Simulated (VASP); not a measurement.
Here is a VASP 6.6.1 calculation.

Contents of INCAR:

```
PREC     = Accurate       # precision mode
ENCUT    = 600            # plane-wave cutoff, eV
EDIFF    = 1E-7           # SCF threshold, eV
ISMEAR   = -1             # smearing method
SIGMA    = 0.05           # smearing width, eV
LREAL    = False          # projectors in reciprocal space
LASPH    = True           # aspherical terms in the spheres
NELM     = 80             # most SCF steps
ALGO     = Normal         # electronic algorithm
ISIF     = 3              # what is computed and relaxed
LWAVE    = False          # write WAVECAR
LCHARG   = False          # write CHGCAR
GGA      = RP             # functional
IVDW     = 11             # dispersion correction
IBRION   = 2              # ionic algorithm
NSW      = 60             # ionic steps
EDIFFG   = -0.005         # ionic threshold
```

File KPOINTS:

```
Automatic mesh
0
Gamma
  7 7 7
```

POSCAR

```
Al2O3
1.0
    2.3988000139      1.3849478338      4.4627087000
   -2.3988000139      1.3849478338      4.4627087000
    0.0000000000     -2.7698956675      4.4627087000
Al O
4 6
Direct
    0.6931981500      0.6931981500      0.6931981500
    0.3068018500      0.3068018500      0.3068018500
    0.5000000000      0.5000000000      0.5000000000
    0.0000000000      0.0000000000      0.0000000000
    0.1079725200      0.3960377100      0.7203614700
    0.2796385300      0.8920274800      0.6039622900
    0.6039622900      0.2796385300      0.8920274800
    0.3960377100      0.7203614700      0.1079725200
    0.7203614700      0.1079725200      0.3960377100
    0.8920274800      0.6039622900      0.2796385300
```

Potentials or basis: VASP PAW PBE potentials, release 64 (Al, O).

Run with:

```bash
$ cat potpaw_PBE.64/Al/POTCAR potpaw_PBE.64/O/POTCAR > POTCAR
$ mpirun -np 1 vasp_std > vasp.out
```

Predict the space group after relaxing (to 0.05 Å).

R-3 (No. 148).

What does it give for the band gap on the k mesh?

5.89 eV, indirect (least direct gap 5.91 eV).

Final structure:
```yaml
crystal:
  lattice:
    - [2.41798, 1.39602, 4.49312]
    - [-2.41798, 1.39602, 4.49312]
    - [0.00000, -2.79205, 4.49312]
  atoms:
    - { symbol: Al, position: [0.69377, 0.69377, 0.69377] }
    - { symbol: Al, position: [0.30623, 0.30623, 0.30623] }
    - { symbol: Al, position: [0.50000, 0.50000, 0.50000] }
    - { symbol: Al, position: [0.00000, 0.00000, 0.00000] }
    - { symbol: O, position: [0.10706, 0.39687, 0.72296] }
    - { symbol: O, position: [0.27704, 0.89294, 0.60313] }
    - { symbol: O, position: [0.60313, 0.27704, 0.89294] }
    - { symbol: O, position: [0.39687, 0.72296, 0.10706] }
    - { symbol: O, position: [0.72296, 0.10706, 0.39687] }
    - { symbol: O, position: [0.89294, 0.60313, 0.27704] }
```

Caveat: an odd mesh through Γ misses points on the zone boundary, where band edges often lie.

Cost: the RPBE+D3 cell relaxation behind this (10 atoms in its input) took 14 min on one MPI rank of AMD EPYC 9R45 (Zen 5). The host was shared with other jobs.
